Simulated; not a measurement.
The calculation used DFT PBE, scalar-relativistic, plane waves, PAW. Settings: cutoff 420 eV, Γ-centred meshes no coarser than 0.19 Å⁻¹ for metals and 0.3 Å⁻¹ for insulators (2π included), Gaussian smearing.

All energies are static (0 K, no zero-point motion). Larger cells and other orderings weren't all tried, so the list isn't exhaustive. The k mesh leaves about 4 meV/atom of noise in metals. No run is spin-polarised.

5 distinct structures were compared, and only named types are asked about.

Question: Which is lower for TiAl₃, the Ni3Sn (D0_19) or the Cu3Au (L1_2) structure, and by how much?

Answer: The Cu3Au (L1_2) structure, by 51 meV/atom. It takes 15.8 Å³/atom against 15.9.

Question: Which is lower for TiAl₃, the TiAl3 (D0_22) or the Ni3Sn (D0_19) structure, and by how much?

Answer: The TiAl3 (D0_22) structure, by 79 meV/atom. It takes 15.9 Å³/atom against 15.9.

Question: Which is lower for TiAl₃, the Cu3Au (L1_2) or the TiAl3 (D0_22) structure, and by how much?

Answer: The TiAl3 (D0_22) structure, by 28 meV/atom. It takes 15.9 Å³/atom against 15.8.

Time and hardware: 11 of the runs behind this (PBE cell relaxation) needed 11 s to 3.3 min of wall time each (median 34 s), on one thread of various Arm Neoverse and Intel Xeon processors (where recorded). Some hosts were shared, so the times are rough. The program was a development build.
